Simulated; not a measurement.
Energy landscape near a ZrH₂ structure

Level of theory: DFT PBEsol, scalar-relativistic, plane waves, PAW.

Settings: cutoff 420 eV, Γ-centred mesh 16×16×16 on the computed 3-atom cell, Gaussian smearing of 0.10 eV; no spin polarisation.

Reference cell:

```
Zr H
1.0
    -1.76000    1.76000    2.22450
     1.76000   -1.76000    2.22450
     1.76000    1.76000   -2.22450
Zr H
1 2
Direct
  0.00000 0.00000 0.00000
  0.75000 0.25000 0.50000
  0.25000 0.75000 0.50000
```

Each variant moves atoms of this cell by the vectors given, if any (Å), and then applies a symmetric strain (tensor components, Cartesian axes). The reference cell isn't relaxed at this level. Energies are per atom at zero smearing, counted from the lowest variant. Pressure is positive in compression.

1. strain (xx yy zz yz xz xy, %) 4.10 4.10 2.60 0.00 0.00 0.00
2. strain (xx yy zz yz xz xy, %) 3.82 3.82 6.82 0.00 0.00 0.00
3. strain (xx yy zz yz xz xy, %) 2.35 2.35 -6.65 0.00 0.00 0.00

```tsv
result	ΔE (meV/atom)	P (GPa)
A	0.0	-2.07
B	58.4	-14.75
C	93.7	-17.02
```

(1) Which variant gave which result?

Answers

(1) A is 3, B is 1, C is 2. The pressure falls as the cell grows: from the smallest volume to the largest the variants are 3, 1, 2.

Cost: 3 timed runs behind this (PBEsol single point; inputs of 3 atoms) took 14 to 18 s of wall time each, on one thread (processor not recorded). Launch command: `dft run input.yaml --threads 1 --pin off --max-ram 1331MiB --backend cpu --events-out ev --progress --plain --runs-dir out`. The program was a development build.
